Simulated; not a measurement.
# BaO (Fm-3m): notebook

The runs below take BaO through band structure, with PBEsol, LDA.

Program: an electronic-structure code. These are calculated values, not measurements. Logs are shortened: lines on timing, memory, paths and dates and some standing lists are left out, and cuts for length are marked.

## (1) Starting point

It takes space group Fm-3m (No. 225, cubic). Conventional cell: a = 5.500 Å, b = 5.500 Å, c = 5.500 Å, α = 90.00°, β = 90.00°, γ = 90.00°. Ba (site symmetry m-3m) has 6 O at 2.75 Å as nearest neighbours. O (site symmetry m-3m) has 6 Ba at 2.75 Å as nearest neighbours.

## (2) Band structure, PBEsol

input.yaml

```yaml
crystal:
  lattice:
    - [0.0, 2.75, 2.75]
    - [2.75, 0.0, 2.75]
    - [2.75, 2.75, 0.0]
  atoms:
    - { symbol: Ba, position: [0.0, 0.0, 0.0] }
    - { symbol: O, position: [0.5, 0.5, 0.5] }
kpoints:
  mp_grid: { grid: [8, 8, 8] }
  band_path:
    path:
      - [0.0, 0.0, 0.0]
      - [0.5, 0.0, 0.5]
      - [0.5, 0.25, 0.75]
      - [0.375, 0.375, 0.75]
      - [0.0, 0.0, 0.0]
      - [0.5, 0.5, 0.5]
      - [0.625, 0.25, 0.625]
      - [0.5, 0.25, 0.75]
    npoints: 12
scf:
  occupations: { method: fermi_dirac, width: 0.05 }
hamiltonian:
  xc: pbesol
  pseudopotentials: { kind: all_electron, lapw: { basis_error: 0.001 } }
output:
  forces: true
  stress: true
  eigenvalues: true
```

Potentials or basis: all-electron LAPW, scalar-relativistic.

On the command line:

```console
$ dft run input.yaml --threads 1 --pin off --max-ram 3072MiB --backend cpu --events-out ev --progress --plain --runs-dir out
```

Output:

```text
Warning: RAYON_NUM_THREADS=1 ignored (pool sized by the plan → 1); use --threads N
LAPW: plane waves up to 7.204 Å⁻¹, error target 1.0e-3 eV per atom; small_component_spin mean_spin; O in spheres of 1.300 Å, 6 of its electrons in bands, Dirac shells []; Ba in spheres of 1.450 Å, 28 of its electrons in bands, Dirac shells [] (how accurate: hamiltonian.pseudopotentials.lapw.basis_error, Limitations)
Engine: dft, aarch64-unknown-linux-gnu
Pseudopotentials: kind: all_electron
Pseudopotential: Ba, LAPW, valence charge 28, lapw/all_electron/scalar/gaussian/Ba, Koelling and Harmon's equation, gaussian nucleus
Pseudopotential: O, LAPW, valence charge 6, lapw/all_electron/scalar/gaussian/O, Koelling and Harmon's equation, gaussian nucleus
Functional definition: PBEsol
  exchange = pbesol_x
  correlation = pbesol_c
Crystal: 2 atoms, lattice volume = 41.594 Å³
Basis set: ecut = 197.73279917447857 eV, 259 PW (Γ), exchange–correlation at level 2
Bands: 21, of which v1, the nominal top of the filled ones, is band 17 counted from 1 (16 counted from 0)
Symmetry: 48 space group operations
Space group: Fm-3m (ITA 225), of the structure as read, at distance tolerance 3.5e-5 Å
k-points: 29 of 512
Non-local potential: Ba, projectors of the file, none
Non-local potential: O, projectors of the file, none
Initial density: superposition of atomic densities (chi_scale 0.1, normalization cell, long waves kept (reshape's long-wave potential 0.00 eV rms))
Initial wavefunctions: plane waves of lowest kinetic energy (no species holds an atomic orbital)
Functional: x = pbesol(κ = 0.804, μ = 0.12345679012345678), c = pbesol(β = 0.046)
iter 1 solved again at ethr=8.35e-3 eV; its pass at ethr=1.00e-1 eV (dr2=2.84e0 eV) is discarded
SCF iter   1: F=—  HF=-223332.143512 eV  |F-HF|=—  |Δ(HF+E_count)|=         —  Δρ=6.22e-2  dr2=2.84e0  ethr=8.35e-3  ⟨swp⟩=2.0  Hψ=4134  notcnv=0
preconditioner: auto → none  [insulator: Δε(μ)=4.827 eV  Ē_g=16.605 eV  σ=0.050 eV  W_gap=1.00  n_scr=14 (ndim 8)  ℏωp=23.0 eV  f_vac=0.000  D(μ)=0.00/eV (n_scr^D=0)  ε∞_Penn≈2.9]
SCF iter   2: F=—  HF=-223331.965432 eV  |F-HF|=—  |Δ(HF+E_count)|=   1.78e-1  Δρ=4.94e-2  dr2=1.74e0  ethr=8.35e-3  ⟨swp⟩=3.0  Hψ=2144  notcnv=0
SCF iter   3: F=—  HF=-223329.849141 eV  |F-HF|=—  |Δ(HF+E_count)|=    2.12e0  Δρ=1.56e-2  dr2=1.77e-1  ethr=5.11e-3  ⟨swp⟩=3.0  Hψ=2142  notcnv=0
SCF iter   4: F=—  HF=-223329.951715 eV  |F-HF|=—  |Δ(HF+E_count)|=         —  Δρ=1.31e-2  dr2=1.25e-1  ethr=5.20e-4  ⟨swp⟩=3.1  Hψ=2206  notcnv=0
the basis was enlarged: its passes take 107.8 KiB over the memory plan, 1 of 1 planned eigensolver slots
SCF iter   5: F=—  HF=-223329.859132 eV  |F-HF|=—  |Δ(HF+E_count)|=   9.26e-2  Δρ=1.12e-2  dr2=9.63e-2  ethr=3.68e-4  ⟨swp⟩=2.2  Hψ=2000  notcnv=0
iter 6 solved again at ethr=2.16e-6 eV; its pass at ethr=2.83e-4 eV (dr2=7.35e-4 eV) is discarded
SCF iter   6: F=—  HF=-223329.811100 eV  |F-HF|=—  |Δ(HF+E_count)|=   4.80e-2  Δρ=9.77e-4  dr2=7.31e-4  ethr=2.16e-6  ⟨swp⟩=2.6  Hψ=3252  notcnv=0
SCF iter   7: F=—  HF=-223329.810664 eV  |F-HF|=—  |Δ(HF+E_count)|=   4.36e-4  Δρ=6.66e-5  dr2=3.09e-6  ethr=2.15e-6  ⟨swp⟩=2.9  Hψ=1983  notcnv=0
SCF iter   8: F=-223329.810667 eV  HF=-223329.810667 eV  |F-HF|=2.63e-7  |Δ(HF+E_count)|=   2.76e-6  Δρ=1.46e-5  dr2=8.48e-8  ethr=9.09e-9  ⟨swp⟩=3.0  Hψ=2032  notcnv=0
SCF 1 converged in 8 iterations: F = -223329.810667 eV  dr2 = 8.48e-8
NSCF: frozen V_eff on 85 k-points
SCF converged after 8 iterations
Free energy (F): -223329.810667 eV
Harris-Foulkes:  -223329.810667 eV  (|F-HF|=2.63e-7)
Internal energy: -223329.810667 eV  (E = F + TS)
E sigma→0 (E₀):  -223329.810667 eV
Fermi energy:    12.463220 eV
--- Per-component energies (eV) ---
  E_band       = -2073.813624
  E_kinetic    = 237805.340402
  E_xc         = -5533.507952
  E_electrostatic = -455601.643117  (all electrons and nuclei)
  E_smearing   = -0.000000  (= −TS)
  E_closure    = 0.000000  (closes the sum)
  E_atoms      = -223317.278020  (free atoms, spherical and without spin; not in F)
  Σ components = -223329.810667   (vs F -223329.810667, Δ=0.00e0)
  Basis errors (estimates in eV, not in F): energy 4.0e-4 per atom: plane waves 3.6e-4 (1.9e-4 summed), levels above the bands 6.8e-55, relativity 2.0e-8, radial functions 3.2e-5, core shells 7.5e-9; eigenvalues (radial functions only) 2.0e-5; not estimated: angular momenta, meshes, grids; target (lapw.basis_error) 1.0e-3; muffin-tin radii O 1.300 Å, Ba 1.450 Å
--- Forces (eV/Å), atoms counted from 1 ---
  atom   1  Ba    -0.00000000     0.00000000     0.00000000
  atom   2  O      0.00000000    -0.00000000    -0.00000000
  max |Σ_I F_I| component: 2.76e-30 eV/Å
--- Stress (GPa, compression-positive) ---
       -0.414422       0.000000      -0.000000
        0.000000      -0.414422       0.000000
       -0.000000       0.000000      -0.414422
  P = ⅓ Tr σ = -0.4144 GPa (-4.144 kbar)
--- Band table (eV; the first three rows and the last of 29) ---
  k-point 0: bands = ["-223.4030", "-160.6210", "-160.6210", "-160.6210", "-69.5587", "-69.5587", "-69.5587", "-69.5476", "-69.5476", "-14.2418", "-3.4784", "1.3073", "1.3073", "1.3073", "10.9917", "10.9917", "10.9917", "15.0223", "16.1967", "16.1967", "16.1967"]
  k-point 1: bands = ["-223.4030", "-160.6210", "-160.6210", "-160.6210", "-69.5587", "-69.5587", "-69.5587", "-69.5476", "-69.5476", "-14.2015", "-3.5944", "1.2665", "1.2881", "1.2881", "10.6663", "10.8044", "10.8044", "15.6619", "15.9760", "16.4672", "16.4672"]
  k-point 2: bands = ["-223.4030", "-160.6210", "-160.6210", "-160.6210", "-69.5587", "-69.5587", "-69.5587", "-69.5476", "-69.5476", "-14.1016", "-3.8754", "1.1746", "1.2427", "1.2427", "10.0602", "10.4019", "10.4019", "15.8073", "17.2122", "17.2122", "17.2554"]
  k-point 28: bands = ["-223.4030", "-160.6210", "-160.6210", "-160.6210", "-69.5586", "-69.5586", "-69.5586", "-69.5476", "-69.5476", "-13.8713", "-3.8951", "0.1448", "0.1448", "1.2320", "10.0491", "11.2766", "11.2766", "15.9528", "15.9528", "18.4731", "20.8662"]
```

bands.tsv:

```text
# k_distance	band_0	band_1	band_2	band_3	band_4	band_5	band_6	band_7	band_8	band_9	band_10	band_11	band_12	band_13	band_14	band_15	band_16	band_17	band_18	band_19	band_20
# fermi_ev = 12.463220
[... 17 lines left out ...]
0.475999	-235.866190	-173.084229	-173.084228	-173.084228	-82.021915	-82.021868	-82.021868	-82.010835	-82.010804	-26.569948	-16.215151	-11.403389	-11.403389	-11.267834	-2.463527	-1.452665	-1.452665	2.224292	3.935845	5.291480	5.291480
[... 77 lines left out ...]
5.388348	-235.866190	-173.084229	-173.084229	-173.084229	-82.021870	-82.021860	-82.021784	-82.010835	-82.010790	-26.334701	-16.358468	-12.349163	-12.283422	-11.234011	-2.410100	-1.203399	-1.175492	3.313761	3.673552	6.011616	8.400662
5.422006	-235.866190	-173.084229	-173.084229	-173.084229	-82.021865	-82.021865	-82.021783	-82.010835	-82.010791	-26.334509	-16.358355	-12.318406	-12.318406	-11.231269	-2.414076	-1.186668	-1.186668	3.489574	3.489574	6.009909	8.403024
```

Wall time 8.4 s (1 thread of Arm Neoverse V2, shared host); peak memory 0.25 GiB.

Results:

| Item | Value |
| --- | --- |
| Free energy | -223329.8107 eV |
| Pressure | -0.4 GPa |
| Band gap on the k mesh | 1.86 eV, direct |
| Band gap along the path | 1.86 eV, direct |

Levels at the corners of the path, in eV from the valence-band top:
```
point  band 15  band 16  band 17  band 18  band 19  band 20
    Γ    -0.52    -0.52    -0.52     3.51     4.68     4.68
    X    -0.26    -0.26     0.00     1.86     6.06     8.38
    W    -1.47    -0.24    -0.24     4.44     4.44     6.96
    K    -1.03    -0.84    -0.16     3.28     6.34     7.11
    Γ    -0.52    -0.52    -0.52     3.51     4.68     4.68
    L    -2.12    -1.60    -1.60     4.91     7.26     7.26
    U    -1.03    -0.84    -0.16     3.28     6.34     7.11
    W    -1.47    -0.24    -0.24     4.44     4.44     6.96
```

Caveat: spin-orbit coupling is left out, which moves the levels of the heavy elements.

## (3) Band structure, LDA

Edit input.yaml of step 2 so:

```diff
@@ -24,3 +24,3 @@
 hamiltonian:
-  xc: pbesol
+  xc: lda
   pseudopotentials: { kind: all_electron, lapw: { basis_error: 0.001 } }
```

Potentials or basis: all-electron LAPW, scalar-relativistic.

On the command line:

```console
$ dft run input.yaml --threads 1 --pin off --max-ram 3072MiB --backend cpu --events-out ev --progress --plain --runs-dir out
```

It took 8.3 s on 1 thread of Arm Neoverse V2, shared host; peak memory 0.25 GiB.

It converged, with:

| Item | Value |
| --- | --- |
| Free energy | -223241.5080 eV |
| Pressure | -2.8 GPa |
| Band gap on the k mesh | 1.83 eV, direct |
| Band gap along the path | 1.83 eV, direct |

Levels at the corners of the path, in eV from the valence-band top:
| point | band 13 | band 14 | band 15 | band 16 | band 17 | band 18 | band 19 | band 20 | band 21 |
| --- | --- | --- | --- | --- | --- | --- | --- | --- | --- |
| Γ | -10.15 | -10.15 | -0.53 | -0.53 | -0.53 | 3.45 | 4.67 | 4.67 | 4.67 |
| X | -10.80 | -10.80 | -0.26 | -0.26 | 0.00 | 1.83 | 6.08 | 8.32 | 9.10 |
| W | -11.33 | -10.21 | -1.47 | -0.24 | -0.24 | 4.41 | 4.41 | 6.99 | 9.31 |
| K | -10.65 | -10.62 | -1.04 | -0.84 | -0.16 | 3.25 | 6.31 | 7.14 | 8.21 |
| Γ | -10.15 | -10.15 | -0.53 | -0.53 | -0.53 | 3.45 | 4.67 | 4.67 | 4.67 |
| L | -10.28 | -10.28 | -2.15 | -1.60 | -1.60 | 4.89 | 7.25 | 7.26 | 7.26 |
| U | -10.65 | -10.62 | -1.04 | -0.84 | -0.16 | 3.25 | 6.31 | 7.14 | 8.21 |
| W | -11.33 | -10.21 | -1.47 | -0.24 | -0.24 | 4.41 | 4.41 | 6.99 | 9.31 |

Caveat: spin-orbit coupling is left out, which moves the levels of the heavy elements.
